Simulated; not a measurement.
CdTe: stiffness from a series of strains

```xyz
4
Lattice="3.0653 -3.0946 0.0000 3.0653 3.0946 0.0000 0.0000 0.0000 6.0907" Properties=species:S:1:pos:R:3 pbc="T T T"
Cd    3.0653    1.3800    4.5680
Cd    3.0653   -1.3800    1.5227
Te    3.0653   -1.6472    4.5680
Te    3.0653    1.6472    1.5227
```

Atom numbers follow the list: Cd1, Cd2, Te3, Te4.

Structure from Materials Project entry mp-1066480 (possibly hypothetical), not relaxed further.

Spin–orbit coupling is left out, though it moves levels of the heavy atoms by tenths of an eV or more.

All numbers below come from an electronic-structure code, DFT, PBE, all-electron LAPW, scalar-relativistic.

Settings: a Γ-centred 9×9×6 k mesh, Fermi–Dirac smearing of 0.05 eV, basis error target 1 meV/atom, no spin polarisation.

The strain is applied along the Cartesian axes of the cell as listed (the other components stay zero). Fractional coordinates are held (clamped ions).

σ is the change of stress from the unstrained cell, whose pressure is -0.25 GPa (positive in compression); in σ tension is positive, so slopes are stress–strain coefficients at that pressure. In a metal the k mesh adds noise.

Only quantities that a quadratic follows smoothly over the whole series are listed; rougher ones are left out.

```tsv
εzz	σzz (GPa)	σxx (GPa)
-0.0300	-2.92	-0.91
-0.0200	-1.83	-0.59
-0.0100	-0.86	-0.29
0.0000	0.00	0.00
0.0100	0.75	0.27
0.0300	1.99	0.78
```

Question: Fit the series and read off the stiffness at zero strain.

Answer: Least-squares fits y = p0 + p1 x + p2 x² to the rows give σzz (GPa): p1 = 81.6, p2 = -510; σxx (GPa): p1 = 28.1, p2 = -70. So C33 = 82 GPa and C13 = 28 GPa, for these axes.

Question: One run, at εzz = 0.0200, is withheld. Predict its row.

Answer: The fits give 1.43, 0.53; the run gave 1.41, 0.53.

Time and hardware: 7 timed runs behind this (inputs of 4 atoms) needed 66 s to 1.7 min of wall time each (median 96 s), on one thread of Arm Neoverse V2 or Intel Xeon Platinum 8488C (Sapphire Rapids), where recorded. Some hosts were shared, so the times are rough. The program was a development build.
